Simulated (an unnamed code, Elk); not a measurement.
# Do two all-electron codes agree on ScAg?

```
Sc Ag
1.0
     3.42110    0.00000    0.00000
     0.00000    3.42110    0.00000
     0.00000    0.00000    3.42110
Sc Ag
1 1
Direct
  0.50000 0.50000 0.50000
  0.00000 0.00000 0.00000
```

Atoms are numbered in the order listed.

The cell is the one relaxed in the Materials Project (mp-11237), not relaxed further here; entries there can be hypothetical.

Methods: DFT, PBE, all-electron LAPW, scalar-relativistic (unnamed code); DFT, PBE, all-electron APW+lo, Dirac cores, scalar-relativistic bands (Elk 11.2.3 with local patches).

For LAPW: a Γ-centred 10×10×10 k mesh, Fermi–Dirac smearing of 0.05 eV, basis error target 0.25 meV/atom, no spin polarisation. Elk uses a Γ-centred 10×10×10 k mesh, Fermi–Dirac smearing of 0.0816 eV, R·Kmax = 8 on the mean sphere radius, lmax = 10.

Levels are in eV from the Fermi level of each run, named by the unnamed code's filling and matched by band index.

Give the gap or its absence and band levels at some symmetry points as each program finds them.

Gap: none: bands cross the Fermi level, a metal.
| quantity | unnamed code | Elk | difference |
| --- | --- | --- | --- |
| third level below zero at M (0.500, 0.500, 0.000) | -5.088 | -5.086 | +0.002 |
| highest filled level at M (0.500, 0.500, 0.000) | -1.783 | -1.781 | +0.002 |
| third empty level at M (0.500, 0.500, 0.000) | 0.864 | 0.875 | +0.011 |
| third level below zero at Γ (0.000, 0.000, 0.000) | -4.678 | -4.676 | +0.002 |
| lowest empty level at Γ (0.000, 0.000, 0.000) | 0.526 | 0.535 | +0.009 |
| third empty level at Γ (0.000, 0.000, 0.000) | 2.623 | 2.647 | +0.024 |
| third level below zero at X (0.000, 0.500, 0.000) | -4.560 | -4.561 | -0.001 |
| highest filled level at X (0.000, 0.500, 0.000) | -2.444 | -2.447 | -0.003 |
| lowest empty level at X (0.000, 0.500, 0.000) | 0.073 | 0.088 | +0.015 |

How closely do the listed levels (all under 8 eV) agree, and where least?

On average within 8 meV; the largest difference is 24 meV, for the third empty level at Γ (0.000, 0.000, 0.000). Mesh, smearing or basis can differ between the runs, so the differences give a measure of numerical error and don't rank the programs.

Wall times with 2 atoms in the input: unnamed code, 18 s, on one thread (processor not recorded). The unnamed code was a development build.
